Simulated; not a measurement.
Si: the effect of functional

Si:

```xyz
4
Lattice="3.8313 0.0000 0.0000 -1.9157 3.3180 0.0000 0.0000 0.0000 6.3326" Properties=species:S:1:pos:R:3 pbc="T T T"
Si    1.9157    1.1060    5.9336
Si    0.0000    2.2120    2.7673
Si    1.9157    1.1060    3.5653
Si    0.0000    2.2120    0.3990
```

This isn't the form of Si at room conditions, which is diamond.

Alike in all runs:

* Program: an electronic-structure code
* Task: band structure
* Potentials or basis: all-electron LAPW, scalar-relativistic
* Cutoff: 197 eV (chosen from the basis error)
* Basis error allowed: 0.002 eV/atom
* k mesh: 8 × 8 × 4
* Occupations: fermi-dirac, width 0.05 eV
* Spin: no spin polarisation

```tsv
functional	gap on the mesh (eV)	pressure (GPa)
LDA	0.32	-2.1
PBEsol	?	?
r2SCAN	0.60	0.2
```

Problem. What does the run with functional PBEsol give?

Solution. gap on the mesh 0.31 eV; pressure -0.5 GPa.

Runs at the PBE level aren't shown here.

Timing: 3 timed runs behind this (inputs of 4 atoms) took 11 to 13 s of wall time each, on 2 threads of AMD EPYC 7R43 (Zen 3). The hosts were shared, so the times are rough. The program was a development build.
